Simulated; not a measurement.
**KSn₂P₃O₁₂: which input changes reach the field gradients?**

Cell: a measured structure from the Crystallography Open Database (COD) whose atoms were relaxed with PBE, the cell held.

```cif
data_KSn2P3O12
_symmetry_space_group_name_H-M 'R-3:H'
_symmetry_Int_Tables_number 148
_cell_length_a 8.3381
_cell_length_b 8.3381
_cell_length_c 23.5508
_cell_angle_alpha 90.000
_cell_angle_beta 90.000
_cell_angle_gamma 120.000
loop_
_atom_site_label
_atom_site_type_symbol
_atom_site_symmetry_multiplicity
_atom_site_Wyckoff_symbol
_atom_site_fract_x
_atom_site_fract_y
_atom_site_fract_z
K1 K 3 b 0.0000 0.0000 0.5000
K2 K 3 a 0.0000 0.0000 0.0000
Sn3 Sn 6 c 0.0000 0.0000 0.8458
Sn5 Sn 6 c 0.0000 0.0000 0.6471
P P 18 f 0.6663 0.6249 0.5828
O13 O 18 f 0.4686 0.5800 0.5664
O19 O 18 f 0.7586 0.5676 0.5361
O25 O 18 f 0.9802 0.1954 0.3069
O31 O 18 f 0.7906 0.8361 0.5911
```

One atom of each set is listed; the run and its k-mesh use a cell of 36 atoms with edges of 9.21, 9.21, 9.21 Å.

Reference run. Level of theory: DFT, PBE, plane waves and PAW, scalar-relativistic, 420 eV cutoff, Γ-centred 3×3×3 k-points, Fermi–Dirac smearing 0.02 eV.

It gives V_zz (10²¹ V/m²) O25 12.22 (η 0.25), K1 -2.95 (η 0.00), Sn5 -2.41 (η 0.00), among others. Each of these runs changes the input as listed (caps on SCF iterations aside):

A. basis.ecutwfc: not typed → 550 eV
B. hamiltonian.hubbard: not typed → {sites: [{species: O, l: p, u_eff: -5.0}]}
C. scf.mixing.algorithm: not typed → msr1; scf.mixing.beta: not typed → 0.1; scf.mixing.ndim: not typed → 8

Q: Which of these changes matter for the gradients?

A: 

```
run  O25 V_zz (η)   K1 V_zz (η)  Sn5 V_zz (η)  largest change of a gradient tensor, all atoms       note
  A  12.24 (0.25)  -2.95 (0.00)  -2.41 (0.00)                                            0.03  converged
  B  11.33 (0.25)  -2.70 (0.00)  -2.91 (0.00)                                            1.08  converged
  C  12.22 (0.25)  -2.95 (0.00)  -2.41 (0.00)                                            0.00  converged
```

Run B moves them most, on O13 (V_zz from 11.65 to 10.63); against its own size the tensor moves most on P among sites above 0.3 (by 0.53, V_zz from 0.60 to 1.10). Run B holds a negative U, so its numbers aren't properties of the crystal.

On the reference run: Without spin–orbit coupling (the program notes it for Sn) the gradients can shift by some per cent, and by up to a factor of two, as the program warns.

Time and hardware: 4 timed runs behind this (inputs of 36 atoms) took 18 to 68 s of wall time each, on 4 threads of Arm Neoverse V2. Launch command: `dft run input.yaml --threads 4 --pin off --max-ram 8192MiB --backend cpu --events-out ev --progress --plain --runs-dir out`. The hosts were shared, so the times are rough. The program was a development build.
